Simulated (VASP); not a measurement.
The system is AlPt.

```
Pt Al
1.0
     4.87893    0.00000    0.00000
     0.00000    4.87893    0.00000
     0.00000    0.00000    4.87893
Pt Al
4 4
Cartesian
  4.1224 3.1960 1.6829
  3.1960 1.6829 4.1224
  1.6829 4.1224 3.1960
  0.7565 0.7565 0.7565
  0.7610 1.6785 3.2004
  1.6785 3.2004 0.7610
  3.2004 0.7610 1.6785
  4.1180 4.1180 4.1180
```

The cell is a database's computed one.

```yaml
Program: VASP 6.6.1
Task: relaxation of cell and atoms
Functional: PBE
Potentials_or_basis: VASP PAW PBE potentials, release 64 (Pt, Al)
Cutoff: 600 eV
k_mesh: 5 × 5 × 5
Occupations: fermi-dirac, width 0.05 eV
Spin: no spin polarisation
```

At the start: pressure 4.4 GPa; volume 14.52 Å³/atom.

Task: How do energy, volume and symmetry change on relaxing?

Result: Over 3 steps the energy falls by 4.4 meV/atom and the volume is 14.85 Å³/atom (+2.3 %); space group P2_13 (No. 198, to 0.05 Å).

Step by step:
```csv
step,energy change (eV),largest force (eV/Å),pressure (GPa),volume (Å³)
1,0.0000,0.0250,4.37,116.14
2,0.0448,0.0327,-5.92,122.92
3,-0.0348,0.0056,-0.03,118.77
```

Final structure:
```
Pt Al
1.0
     4.91557    0.00000    0.00000
     0.00000    4.91557    0.00000
     0.00000    0.00000    4.91557
Pt Al
4 4
Direct
  0.84496 0.65504 0.34496
  0.65504 0.34496 0.84496
  0.34496 0.84496 0.65504
  0.15504 0.15504 0.15504
  0.15591 0.34409 0.65591
  0.34409 0.65591 0.15591
  0.65591 0.15591 0.34409
  0.84409 0.84409 0.84409
```

Run time: the PBE cell relaxation behind this (8 atoms in its input) took 3.5 min on one MPI rank of AMD EPYC 7571. Launch command: `mpirun -np 1 vasp_std > vasp.out`. The host was shared with other jobs.
